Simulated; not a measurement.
Calculated gradients around a point defect for BaTiO3 with Al replacing Ba

Defect: Al replacing Ba, cell charge +1, 20 atoms; a supercell of BaTiO3 (cubic perovskite type, Pm-3m) built from a refined structure from the COD, with the ions relaxed around the defect (PBE).

Space group Im-3m (No. 229); a = 8.0120 Å.

| site | Wyckoff | site symmetry | x | y | z |
| --- | --- | --- | --- | --- | --- |
| Al | 2a | m-3m | 0.5000 | 0.5000 | 0.5000 |
| Ba | 6b | 4/mm.m | 0.5000 | 0.5000 | 0.0000 |
| Ti | 8c | .-3m | 0.2500 | 0.2500 | 0.2500 |
| O | 24h | m.m2 | 0.5000 | 0.2557 | 0.2557 |

One atom of each set is listed; the run and its k-mesh use a cell of 20 atoms with edges of 6.94, 6.94, 6.94 Å.

Computed with an electronic-structure code: DFT, PBE, plane waves and PAW, scalar-relativistic, 420 eV cutoff, Γ-centred 3×3×3 k-points, Fermi–Dirac smearing 0.01 eV, cell charge +1.

V_zz is the principal component of the electric field gradient with the largest magnitude, η = (V_xx − V_yy)/V_zz and C_Q = eQV_zz/h.

Moments used: Q(27Al) = 146.6 mb; Q(17O) = -25.58 mb; Q(47Ti) = 302.0 mb; Q(137Ba) = 236.0 mb.

The last gradient column comes from a run on the pure host: its own cell of 5 atoms at the same lattice, PBE, 8×8×8 k-points, ions relaxed with PBE. Small differences can come from the two k-meshes.

(1) What gradients do the nuclei at and around the defect feel?

Answers

(1) The run is not spin-polarised.

```
site  atoms alike  distance (Å)  to the next image (Å)  V_zz (10²¹ V/m²)     η  C_Q (MHz)  V_zz (η) in the pure host
  Al            1          0.00                   6.94              0.00     –          0                    Ba 0.00
   O           12          2.77                   4.94             -2.98  0.20       1.84                2.60 (0.00)
  Ti            4          3.47                   3.47             -0.83  0.00      -6.02                       0.00
  Ba            3          4.01                   4.01             -6.66  0.00      -38.0                       0.00
```

Against the pure host, among the host's own atoms, the gradient tensor moves most on Ba at 4.01 Å, by 6.66 along its most changed direction (V_zz from 0.00 to -6.66). On O the largest value lies along another axis than in the host, so the two V_zz can't be compared directly.

The impurity has 12 O at 2.77 Å.

The defect repeats with the cell of 20 atoms, so it feels its images. Ti and Ba lie about as near to a second image as to the first, so V_zz and η there (zeros too) aren't those beside a lone defect. The relaxation keeps the site symmetry m-3m of the start, so the impurity can't leave its site; a start off the site could end lower. The gap on the mesh is only 0.16 eV, so the electronic state itself may be unsound. This high-symmetry form of BaTiO3 is unstable when cold, to polar off-centring of Ti. The symmetry of the cell holds that distortion back, wholly or in part, and it would change the field gradients, the more the larger the distortion. A uniform background compensates the cell's charge. Without spin–orbit coupling (the program notes it for Ba) the gradients can shift by some per cent, and by up to a factor of two as the program warns. With a gap of 0.2 eV on this mesh, small gradients can still move by 0.1 × 10²¹ V/m² or more as the k-mesh gets denser.

The relaxation (4 steps) took 39 s of wall time (40 s of CPU time) and 0.67 GiB at its peak, on 1 thread of Arm Neoverse V1 (aarch64; 8 cores open to the job, memory cap 3.0 GiB, no GPU), a shared host with a load of 0.6 a core.
